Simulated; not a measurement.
Crystal: MnPt3.

```
CELL_PARAMETERS angstrom
3.90000 0.00000 0.00000
0.00000 3.90000 0.00000
0.00000 0.00000 3.90000
ATOMIC_POSITIONS crystal
Pt 0.50000 0.50000 0.00000
Pt 0.50000 0.00000 0.50000
Pt 0.00000 0.50000 0.50000
Mn 0.00000 0.00000 0.00000
```

Base run:

* Program: an electronic-structure code
* Functional: PBEsol
* Potentials or basis: built-in PAW
* Cutoff: 420 eV (not typed: the program's choice for these potentials)
* k mesh: 6 × 6 × 6
* Occupations: fermi-dirac, width 0.05 eV
* Spin: collinear spin, ferromagnetic start
* Starting moments: [0.0, 0.0, 0.0, 4.0] μB
* Fixed moment: 4 μB

Its results: pressure -4.7 GPa; site moments Pt +0.08; Mn +3.73 μB.

**Question.** After a change of settings the same cell gave: pressure -11.3 GPa; site moments Pt -0.29; Mn +1.88 μB. Which change was it?
A. fixed moment from 4 μB to 8 μB; moments at the start from [0.0, 0.0, 0.0, 4.0] to [0.0, 0.0, 0.0, 8.0]
B. fixed moment from 4 μB to 5 μB; moments at the start from [0.0, 0.0, 0.0, 4.0] to [0.0, 0.0, 0.0, 5.0]
C. fixed moment from 4 μB to 3 μB; moments at the start from [0.0, 0.0, 0.0, 4.0] to [0.0, 0.0, 0.0, 3.0]
D. fixed moment from 4 μB to 1 μB; moments at the start from [0.0, 0.0, 0.0, 4.0] to [0.0, 0.0, 0.0, 1.0]

**Answer.** D.

Caveats: the total moment is fixed, so each spin has its own Fermi level; the PAW data sets come from PBE, with cores solved anew for the run's functional, which leaves a small shift of forces and pressure; the thresholds are loose for stress.

Run times: 7 timed runs behind this (PBEsol single point; inputs of 4 atoms) took 8.2 to 15 s of wall time each (median 9.2 s), on 2 threads of Intel Xeon at 2.5 GHz (Skylake/Cascade Lake). Launch command: `dft run input.yaml --threads 2 --pin off --max-ram 5632MiB --backend cpu --events-out ev --progress --plain --runs-dir out`. The hosts were shared, so the times are rough. The program was a development build.
